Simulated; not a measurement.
Crystal: MgSe.

```
Se Mg
1.0
     0.00000    2.53013    2.53013
     2.53013    0.00000    2.53013
     2.53013    2.53013    0.00000
Se Mg
1 1
Cartesian
  2.5301 2.5301 2.5301
  0.0000 0.0000 0.0000
```

The cell isn't the ideal one: volume scaled by 0.8.

A run of the program on this cell left the log below. Logs are shortened: lines on timing, memory, paths and dates and some standing lists are left out, and cuts for length are marked.

```text
Warning: RAYON_NUM_THREADS=1 ignored (pool sized by the plan → 1); use --threads N
LAPW: plane waves up to 7.499 Å⁻¹, error target 2.0e-3 eV per atom; small_component_spin mean_spin; Mg in spheres of 1.198 Å, 10 of its electrons in bands, Dirac shells []; Se in spheres of 1.332 Å, 24 of its electrons in bands, Dirac shells [2p, 3p] (how accurate: hamiltonian.pseudopotentials.lapw.basis_error, Limitations)
Engine: dft, x86_64-unknown-linux-gnu
Pseudopotentials: kind: all_electron
Pseudopotential: Se, LAPW, valence charge 24, lapw/all_electron/scalar/gaussian/Se, Koelling and Harmon's equation with Dirac's for 2p 3p, gaussian nucleus
Pseudopotential: Mg, LAPW, valence charge 10, lapw/all_electron/scalar/gaussian/Mg, Koelling and Harmon's equation, gaussian nucleus
Functional definition: revPBE
  parameter kappa = 1.245
  parameter beta = 0.06672455060314922
  exchange = pbe_x(kappa = kappa, mu = beta*pi^2/3)
  correlation = pbe_c(beta = beta)
this run first makes a single point of its starting geometry on two collinear spin channels, or without spin where it has no moments, for its own SCFs to start from. `scf.lower_state_search: off` leaves that single point out
Crystal: 2 atoms, lattice volume = 32.394 Å³
Basis set: ecut = 214.28006169680384 eV, 259 PW (Γ), exchange–correlation at level 2
Bands: 22, of which v1, the nominal top of the filled ones, is band 17 counted from 1 (16 counted from 0)
Symmetry: 48 space group operations
Space group: Fm-3m (ITA 225), of the structure as read, at distance tolerance 3.2e-5 Å
[... 53 lines left out ...]
Fermi energy:    12.517169 eV
Step filling:    the computed levels leave a gap of 2.2758 eV = 227.6 smearing widths at the electron count; against every level under it full and every level over it empty, smearing changes F+E_penalty+E_count by +0.00e0 meV and its σ→0 estimate by +0.00e0 meV
--- Per-component energies (eV) ---
  E_band       = -1815.165929
  E_kinetic    = 73196.298402
  E_xc         = -2855.369350
  E_electrostatic = -141930.032192  (all electrons and nuclei)
  E_smearing   = -0.000000  (= −TS)
  E_closure    = 0.000000  (closes the sum)
  E_atoms      = -71582.827142  (free atoms, spherical and without spin; not in F)
  Σ components = -71589.103139   (vs F -71589.103139, Δ=0.00e0)
  Basis errors (estimates in eV, not in F): energy 8.0e-4 per atom: plane waves 7.0e-4 (3.9e-4 summed), levels above the bands 0.0e0, relativity 2.4e-7, radial functions 9.6e-5, core shells 3.8e-14; eigenvalues (radial functions only) 9.0e-6; not estimated: angular momenta, meshes, grids; target (lapw.basis_error) 2.0e-3; muffin-tin radii Mg 1.198 Å, Se 1.332 Å
--- Forces (eV/Å), atoms counted from 1 ---
  atom   1  Se     0.00000000     0.00000000     0.00000000
  atom   2  Mg     0.00000000    -0.00000000     0.00000000
  max |Σ_I F_I| component: 2.50e-25 eV/Å
--- Stress (GPa, compression-positive) ---
       28.259861      -0.000000       0.000000
       -0.000000      28.259861       0.000000
        0.000000       0.000000      28.259861
  P = ⅓ Tr σ = 28.2599 GPa (282.599 kbar)
--- Band table (eV; the first three rows and the last of 16) ---
  k-point 0: bands = ["-195.5303", "-195.5303", "-134.9292", "-134.9292", "-134.9292", "-134.9292", "-134.9292", "-134.9292", "-63.9051", "-63.9051", "-35.1278", "-35.1278", "-35.1278", "-35.1278", "-35.1165", "-35.1165", "-35.1165", "-35.1165", "-35.1165", "-35.1165", "-30.5288", "-30.5288", "-30.5288", "-30.5288", "-30.5288", "-30.5288", "-3.0298", "-3.0298", "11.3722", "11.3722", "11.3722", "11.3722", "11.3722", "11.3722", "15.8515", "15.8515", "18.6372", "18.6372", "18.6372", "18.6373", "18.6373", "18.6373"]
  k-point 1: bands = ["-195.5303", "-195.5303", "-134.9292", "-134.9292", "-134.9292", "-134.9292", "-134.9292", "-134.9292", "-63.9049", "-63.9049", "-35.1279", "-35.1279", "-35.1279", "-35.1279", "-35.1164", "-35.1164", "-35.1162", "-35.1162", "-35.1162", "-35.1162", "-30.5315", "-30.5315", "-30.5287", "-30.5287", "-30.5287", "-30.5287", "-2.6946", "-2.6946", "9.2291", "9.2291", "11.1008", "11.1008", "11.1008", "11.1008", "16.5526", "16.5527", "19.0810", "19.0810", "19.0810", "19.0810", "19.1138", "19.1139"]
  k-point 2: bands = ["-195.5303", "-195.5303", "-134.9292", "-134.9292", "-134.9292", "-134.9292", "-134.9292", "-134.9292", "-63.9047", "-63.9047", "-35.1284", "-35.1284", "-35.1284", "-35.1284", "-35.1162", "-35.1162", "-35.1157", "-35.1157", "-35.1157", "-35.1157", "-30.5369", "-30.5369", "-30.5286", "-30.5286", "-30.5286", "-30.5286", "-1.8544", "-1.8544", "6.3717", "6.3717", "10.6555", "10.6555", "10.6555", "10.6555", "15.8082", "15.8082", "18.2273", "18.2273", "18.2273", "18.2273", "22.0999", "22.0999"]
  k-point 15: bands = ["-195.5303", "-195.5303", "-134.9292", "-134.9292", "-134.9292", "-134.9292", "-134.9292", "-134.9292", "-63.9043", "-63.9043", "-35.1281", "-35.1281", "-35.1275", "-35.1274", "-35.1165", "-35.1165", "-35.1151", "-35.1151", "-35.1144", "-35.1144", "-30.5369", "-30.5369", "-30.5341", "-30.5341", "-30.5321", "-30.5321", "-0.7176", "-0.7176", "6.2888", "6.2888", "7.7419", "7.7419", "8.2698", "8.2698", "15.7020", "15.7020", "16.9612", "16.9612", "20.7266", "20.7266", "21.7601", "21.7601"]
```

Write the input and the command behind it.

Density of states with revPBE, non-collinear spin, random start. The files as run (others can give the same):

input.yaml
```yaml
crystal:
  lattice:
    - [0.0, 2.5301300732, 2.5301300732]
    - [2.5301300732, 0.0, 2.5301300732]
    - [2.5301300732, 2.5301300732, 0.0]
  atoms:
    - { symbol: Se, position: [0.5, 0.5, 0.5], spin: 0.099, spin_axis: [0.533182, 0.845043, -0.04024] }
    - { symbol: Mg, position: [0.0, 0.0, 0.0] }
kpoints:
  mp_grid: { grid: [6, 6, 6] }
scf:
  occupations: { method: cold, width: 0.01 }
hamiltonian:
  xc: revpbe
  pseudopotentials:
    kind: all_electron
    lapw: { basis_error: 0.002 }
    dirac_shells: { Se: ["3p"] }
magnetization:
  noncollinear: true
output:
  forces: true
  stress: true
  eigenvalues: true
  dos: { projected: false, de: 0.2, e_range: [-20, 8] }
```

Potentials or basis: all-electron LAPW, inner shells corrected to Dirac's equation.
The run is started by
```console
$ dft run input.yaml --threads 1 --pin off --max-ram 2560MiB --backend cpu --events-out ev --progress --plain --runs-dir out
```

Caveat: the program listed the state as in doubt; the starting moments weren't kept.

Run time: the run behind this (2 atoms in its input) took 13 s of wall time on one thread of Intel Xeon 6975P-C (Granite Rapids), with a peak memory of 0.37 GiB. The host was shared, and the program was a development build.
